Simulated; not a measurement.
The system is NaFeO2.

```
Fe Na O
1.0
     1.50900    0.87122    5.33705
    -1.50900    0.87122    5.33705
     0.00000   -1.74245    5.33705
Fe Na O
1 1 2
Direct
  0.50000 0.50000 0.50000
  0.00000 0.00000 0.00000
  0.23486 0.23486 0.23486
  0.76514 0.76514 0.76514
```

The cell is a database's computed one.

```yaml
Program: an electronic-structure code
Task: single point
Functional: PBE
Potentials_or_basis: all-electron LAPW, scalar-relativistic
Cutoff: 387 eV (chosen from the basis error)
Basis_error_allowed: 0.001 eV/atom
k_mesh: 10 × 10 × 10
Occupations: fermi-dirac, width 0.05 eV
Spin: collinear spin, ferromagnetic start
Starting_moments: "[3.0, 0.0, 0.0, 0.0] μB"
```

On this cell: pressure 5.3 GPa; largest force 0.166 eV/Å; net moment 4.86 μB per cell; site moments Fe +3.96; Na +0.01; O +0.36 μB; band gap on the k mesh none (metal or under the smearing width).

The same run follows on a disturbed copy (atoms moved at random, drawn with an rms of 0.05 Å):

```
Fe Na O
1.0
     1.50900    0.87122    5.33705
    -1.50900    0.87122    5.33705
     0.00000   -1.74245    5.33705
Fe Na O
1 1 2
Cartesian
  -0.0257 -0.0282 8.0055
  -0.0681 0.0823 -0.0198
  0.0776 0.0274 3.7806
  -0.0164 0.0361 12.2750
```

**Question.** What does the disturbed cell give?

**Answer.** The energy (extrapolated to zero smearing) moves by +9.8 meV/atom; pressure 6.0 GPa; largest force 0.396 eV/Å; net moment 4.82 μB per cell; site moments Fe +3.92; Na +0.01; O +0.35 μB; band gap on the k mesh none (metal or under the smearing width).

Forces in eV/Å, atoms in the order of the input:
```
Fe   0.129  0.190  0.159
Na   0.241 -0.113  0.208
O   -0.324 -0.007  0.020
O   -0.046 -0.070 -0.387
```

Stress tensor (GPa, compression positive):
```
5.86 1.32 0.04
1.32 5.67 0.33
0.04 0.33 6.44
```

Caveats: a cell with one magnetic atom can't hold antiferromagnetic order, which such compounds often take; semilocal functionals often make such compounds metallic where correlation or magnetic order opens a gap, which also shifts bond lengths.

Of two timed runs behind this (PBE single point; inputs of 4 atoms), the shorter needed 36 s of wall time and the longer 4.8 min, on 4 threads of Arm Neoverse V2. Launch command: `dft run input.yaml --threads 4 --pin off --max-ram 12288MiB --backend cpu --events-out ev --progress --plain --runs-dir out`. The hosts were shared, and the program was a development build.
